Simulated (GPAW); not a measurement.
The system is TaRu.

```
Ta Ru
1.0
     3.05300    0.00000    0.00000
     0.00000    3.05300    0.00000
     0.00000    0.00000    3.38900
Ta Ru
1 1
Cartesian
  1.5265 1.5265 1.6945
  0.0000 0.0000 0.0000
```

Base run:

```yaml
Program: GPAW 26.7.0
Functional: PBEsol
Potentials_or_basis: PAW data sets generated in the run's folder for this functional
Cutoff: 600 eV
Basis: pw
k_mesh: 7 × 7 × 6
Occupations: fermi-dirac, width 0.05 eV
Spin: no spin polarisation
```

Its results: pressure -5.7 GPa.

Problem. The run is repeated on the same cell with these changes: k mesh from 7 × 7 × 6 to 9 × 9 × 8. What comes out?

Solution. Pressure -5.0 GPa.

Not every run made on this cell is shown here.

Of two timed runs behind this (inputs of 2 atoms), the shorter took 24 s of wall time and the longer 41 s, on one thread of Arm Neoverse V2 or Intel Xeon 6975P-C (Granite Rapids). The hosts were shared with other jobs, which can slow a run.
